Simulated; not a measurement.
Crystal: YSn3.

```xyz
4
Lattice="4.7003 0.0000 0.0000 0.0000 4.7003 0.0000 0.0000 0.0000 4.7003" Properties=species:S:1:pos:R:3 pbc="T T T"
Sn    0.0000    2.3502    2.3502
Sn    2.3502    0.0000    2.3502
Sn    2.3502    2.3502    0.0000
Y     0.0000    0.0000    0.0000
```

The cell is a database's computed one.

```yaml
Program: an electronic-structure code
Task: single point
Functional: PBEsol
Potentials_or_basis: all-electron LAPW, scalar-relativistic
Cutoff: 165 eV (chosen from the basis error)
Basis_error_allowed: 0.001 eV/atom
k_mesh: 6 × 6 × 6
Occupations: fermi-dirac, width 0.05 eV
Spin: no spin polarisation
```

On this cell: pressure -1.9 GPa; largest force zero by symmetry; band gap on the k mesh none (metal or under the smearing width).

The same run follows on a disturbed copy (atoms moved at random, drawn with an rms of 0.05 Å):

```xyz
4
Lattice="4.7003 0.0000 0.0000 0.0000 4.7003 0.0000 0.0000 0.0000 4.7003" Properties=species:S:1:pos:R:3 pbc="T T T"
Sn   -0.0381    2.3514    2.2933
Sn    2.3109    0.0226    2.3303
Sn    2.3460    2.3462   -0.0242
Y    -0.0090    0.0649    0.0332
```

Question: What changes?

Answer: The energy (extrapolated to zero smearing) moves by +6.0 meV/atom; pressure -1.8 GPa; largest force 0.402 eV/Å; band gap on the k mesh none (metal or under the smearing width).

Forces on the atoms (eV/Å):
```
Sn   0.029  0.177  0.252
Sn   0.071 -0.093  0.113
Sn  -0.060  0.192 -0.074
Y   -0.040 -0.276 -0.290
```

Stress tensor (GPa, compression positive):
```
-1.84 -0.01  0.05
-0.01 -1.79  0.09
 0.05  0.09 -1.79
```

The runs don't all hold the same shells in valence.

Of two timed runs behind this (PBEsol single point; inputs of 4 atoms), the shorter took 8.5 s of wall time and the longer 96 s, on 2 threads of Arm Neoverse V2. Launch command: `dft run input.yaml --threads 2 --pin off --max-ram 8192MiB --backend cpu --events-out ev --progress --plain --runs-dir out`. The hosts were shared with other jobs. The program was a development build.
